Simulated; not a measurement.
EuOF:

```
CELL_PARAMETERS angstrom
1.95400 1.12814 6.42118
-1.95400 1.12814 6.42118
0.00000 -2.25629 6.42118
ATOMIC_POSITIONS crystal
Eu 0.75743 0.75743 0.75743
Eu 0.24257 0.24257 0.24257
F 0.37062 0.37062 0.37062
F 0.62938 0.62938 0.62938
O 0.87736 0.87736 0.87736
O 0.12264 0.12264 0.12264
```

The cell comes from a database or a generator and needn't be the stable form of this composition.

```yaml
Program: an electronic-structure code
Task: single point
Functional: PBE
Potentials_or_basis: built-in PAW
Cutoff: "420 eV (not typed: the program's choice for these potentials)"
k_mesh: 8 × 8 × 8
Occupations: fermi-dirac, width 0.05 eV
Spin: collinear spin, ferromagnetic start
Starting_moments: "[7.0, 7.0, 0.0, 0.0, 0.0, 0.0] μB"
```

On this cell: pressure 2.5 GPa; largest force 0.216 eV/Å; net moment 12.00 μB per cell; site moments Eu +5.98; F -0.02; O -0.17 μB; band gap on the k mesh none (metal or under the smearing width).

The same run follows on a disturbed copy (atoms moved at random, drawn with an rms of 0.05 Å):

```
Eu F O
1.0
     1.95400    1.12814    6.42118
    -1.95400    1.12814    6.42118
     0.00000   -2.25629    6.42118
Eu F O
2 2 2
Cartesian
  0.0053 -0.0344 14.5750
  -0.0200 -0.0468 4.6741
  -0.0149 0.0206 7.0900
  0.0355 0.0017 12.1185
  -0.0422 -0.0469 16.9467
  0.0059 -0.0391 2.3834
```

What does the disturbed cell give?

The energy (extrapolated to zero smearing) moves by +8.1 meV/atom; pressure 2.6 GPa; largest force 0.503 eV/Å; net moment 12.00 μB per cell; site moments Eu +6.03, +5.95; F -0.02; O -0.18, -0.17 μB; band gap on the k mesh none (metal or under the smearing width).

Forces in eV/Å, atoms in the order of the input:
```
Eu  -0.065  0.064  0.460
Eu   0.053  0.107 -0.182
F    0.115 -0.212  0.302
F   -0.311 -0.154  0.088
O    0.311  0.108 -0.381
O   -0.103  0.087 -0.287
```

Stress tensor (GPa, compression positive):
```
 2.33  0.46 -0.20
 0.46  2.49  0.10
-0.20  0.10  2.92
```

Caveats: spin-orbit coupling is left out, which moves the levels of the heavy elements; without U or exact exchange the f levels are misplaced, which can close gaps and shift moments and volumes.

Cost: of two timed runs behind this (PBE single point; inputs of 6 atoms), the shorter took 31 s of wall time and the longer 8.1 min, on 2 threads of Arm Neoverse V2. Launch command: `dft run input.yaml --threads 2 --pin off --max-ram 5120MiB --backend cpu --events-out ev --progress --plain --runs-dir out`. The hosts were shared, and the program was a development build.
